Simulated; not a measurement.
## Th3Sb4: gradients before and after relaxing the atoms

Start: a structure deposited in the COD, atoms as given.

```xyz
14
Lattice="-4.6920 4.6920 4.6920 4.6920 -4.6920 4.6920 4.6920 4.6920 -4.6920" Properties=species:S:1:pos:R:3 pbc="T T T"
Th    3.5190    0.0000    2.3460
Th    2.3460    3.5190    0.0000
Th    1.1730    0.0000    7.0380
Th    7.0380    1.1730    0.0000
Th    0.0000    2.3460    3.5190
Th    0.0000    7.0380    1.1730
Sb    0.7789    0.7789    0.7789
Sb   -1.5671    1.5671    6.2591
Sb   -0.7789    3.9131    0.7789
Sb    6.2591   -1.5671    1.5671
Sb    0.7789   -0.7789    3.9131
Sb    3.1249    3.1249    3.1249
Sb    3.9131    0.7789   -0.7789
Sb    1.5671    6.2591   -1.5671
```

Sites (sets of like atoms) are named by element and the number of their first atom in this list.

Level of theory: DFT, PBE, plane waves and PAW, scalar-relativistic, 420 eV cutoff, Γ-centred 5×5×5 k-points, Fermi–Dirac smearing 0.05 eV.

The largest force at the start is 0.31 eV/Å. Relaxing the ions at fixed cell moves them by 0.050 Å at most (atom 8, Sb) and 0.038 Å rms. End positions:

```
CELL_PARAMETERS angstrom
-4.69200 4.69200 4.69200
4.69200 -4.69200 4.69200
4.69200 4.69200 -4.69200
ATOMIC_POSITIONS crystal
Th 0.25000 0.62500 0.37500
Th 0.37500 0.25000 0.62500
Th 0.75000 0.87500 0.12500
Th 0.12500 0.75000 0.87500
Th 0.62500 0.37500 0.25000
Th 0.87500 0.12500 0.75000
Sb 0.15986 0.15986 0.15986
Sb 0.84014 0.50000 0.00000
Sb 0.50000 0.00000 0.34014
Sb 0.00000 0.84014 0.50000
Sb 0.34014 0.50000 0.00000
Sb 0.65986 0.65986 0.65986
Sb 0.00000 0.34014 0.50000
Sb 0.50000 0.00000 0.84014
```

```csv
site,atom,moved (Å),first shell before,first shell after,V_zz before (10²¹ V/m²),η before
Th,1,0.000,8 Sb at 3.24–3.25 Å,8 Sb at 3.21–3.28 Å,-2.42,0.00
Sb,7,0.050,"6 Th at 3.24–3.25 Å, 3 Sb at 3.50 Å","6 Th at 3.21–3.28 Å, 3 Sb at 3.53 Å",-4.08,0.00
```

Question: What are V_zz and η after the relaxation?

Answer: 

```tsv
site	atom	V_zz after	η after	change of V_zz
Th	1	1.48	0.00	+3.90
Sb	7	-3.55	0.00	+0.53
```

The largest change of V_zz is on Th, from -2.42 to 1.48. In per cent, |V_zz| changes by -13 on Sb (all sites that start above 2, bar those whose gradient vanishes or changes sign or whose main axis turns by over 40°). V_zz changes sign on Th (same axis).

The run finds no gap above 0.1 eV (a metal, or nearly one), so the gradients can move by 10 % or more with the k-mesh. Spin–orbit coupling is left out, which shifts gradients on Th by tens of per cent. With these PAW files V_zz is typically within 2 to 3 % of all-electron values, but misses above 10 % occur on Sb. Semilocal functionals make gaps too small and can close them, so the real compound need not be a metal.

Cost: of two timed runs behind this (inputs of 14 atoms), the shorter took 93 s of wall time and the longer 2.8 min, on one thread of Arm Neoverse V2. Launch command: `dft run input.yaml --threads 1 --pin off --max-ram 3072MiB --backend cpu --events-out ev --progress --plain --runs-dir out`. The hosts were shared, so the times are rough. The program was a development build.
